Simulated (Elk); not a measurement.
# NbW: computed DOS

```cif
data_structure
_symmetry_space_group_name_H-M 'Cmmm'
_symmetry_Int_Tables_number 65
_cell_length_a 3.2349
_cell_length_b 4.5473
_cell_length_c 4.5985
_cell_angle_alpha 90.000
_cell_angle_beta 90.000
_cell_angle_gamma 90.000
_cell_volume 67.64
loop_
_atom_site_label
_atom_site_type_symbol
_atom_site_symmetry_multiplicity
_atom_site_Wyckoff_symbol
_atom_site_fract_x
_atom_site_fract_y
_atom_site_fract_z
_atom_site_occupancy
Nb1 Nb 2 a 0.00000 0.00000 0.00000 1
W1 W 2 c 0.50000 0.00000 0.50000 1
```

The runs use the primitive cell with vectors (1.617, -2.274, 0.000), (1.617, 2.274, 0.000), (0.000, 0.000, 4.598) Å, to which the k mesh refers.

Structure from Materials Project entry mp-1220316 (possibly hypothetical), not relaxed further.

Spin polarisation is left out, and whether a magnetic state lies lower isn't shown here.

No spin–orbit coupling, which matters for the heavy atoms here.

Theory: DFT, PBE, all-electron APW+lo, Dirac cores, scalar-relativistic bands in Elk 11.2.3 with local patches.

Sampling and basis: a Γ-centred 11×11×6 k mesh, Fermi–Dirac smearing of 0.0272 eV, R·Kmax = 8 on the mean sphere radius, lmax = 10, no spin polarisation; no run of a second program bears this one out, and levels, gaps and moments can depend on Elk's basis and start.

(1) Where is the centre of the filled W d states between -15 eV and the top of the filled states?

(2) Tabulate the density of states.

Answers

(1) -2.06 eV from the Fermi level.

(2) States per eV and cell, averaged over 0.4 eV, from -5.9 to 3.9 eV, with energies (bin centres) from the Fermi level; empty bins are left out. The partial columns, the largest 5 alone, are parts inside the muffin-tin spheres by angular momentum, or the part between the spheres (interstitial), summed over atoms of an element.
| E (eV) | total | interstitial | W d | Nb d | W p | W s |
| --- | --- | --- | --- | --- | --- | --- |
| -5.8 | 0.27 | 0.16 | 0.01 | 0.00 | 0.01 | 0.07 |
| -5.4 | 0.32 | 0.19 | 0.01 | 0.01 | 0.01 | 0.08 |
| -5.0 | 0.49 | 0.27 | 0.04 | 0.03 | 0.01 | 0.11 |
| -4.7 | 0.80 | 0.41 | 0.12 | 0.08 | 0.02 | 0.14 |
| -4.3 | 1.13 | 0.56 | 0.23 | 0.14 | 0.02 | 0.12 |
| -3.9 | 1.70 | 0.82 | 0.42 | 0.25 | 0.03 | 0.10 |
| -3.5 | 2.28 | 1.07 | 0.61 | 0.36 | 0.05 | 0.07 |
| -3.1 | 2.33 | 1.06 | 0.67 | 0.39 | 0.05 | 0.04 |
| -2.7 | 1.42 | 0.62 | 0.44 | 0.25 | 0.03 | 0.01 |
| -2.3 | 2.02 | 0.74 | 0.81 | 0.37 | 0.04 | 0.01 |
| -2.0 | 3.32 | 1.19 | 1.24 | 0.74 | 0.07 | 0.01 |
| -1.6 | 2.67 | 0.97 | 0.85 | 0.71 | 0.06 | 0.01 |
| -1.2 | 2.42 | 0.89 | 0.80 | 0.54 | 0.09 | 0.02 |
| -0.8 | 2.99 | 1.11 | 0.90 | 0.73 | 0.12 | 0.02 |
| -0.4 | 2.76 | 1.03 | 0.69 | 0.81 | 0.10 | 0.02 |
| 0.0 | 1.66 | 0.64 | 0.39 | 0.46 | 0.07 | 0.01 |
| 0.4 | 0.84 | 0.33 | 0.21 | 0.20 | 0.04 | 0.01 |
| 0.7 | 0.77 | 0.28 | 0.23 | 0.19 | 0.04 | 0.00 |
| 1.1 | 0.96 | 0.29 | 0.33 | 0.27 | 0.03 | 0.00 |
| 1.5 | 1.37 | 0.36 | 0.53 | 0.41 | 0.02 | 0.01 |
| 1.9 | 1.83 | 0.45 | 0.75 | 0.56 | 0.02 | 0.01 |
| 2.3 | 2.29 | 0.51 | 1.02 | 0.68 | 0.02 | 0.01 |
| 2.7 | 2.37 | 0.48 | 1.07 | 0.75 | 0.02 | 0.01 |
| 3.1 | 2.38 | 0.44 | 1.01 | 0.86 | 0.02 | 0.01 |
| 3.4 | 2.67 | 0.46 | 1.06 | 1.09 | 0.02 | 0.01 |
| 3.8 | 3.26 | 0.52 | 1.23 | 1.43 | 0.02 | 0.02 |

Run time: the Elk run behind this (2 atoms in its input) needed 2.2 min of wall time on one thread (processor not recorded).
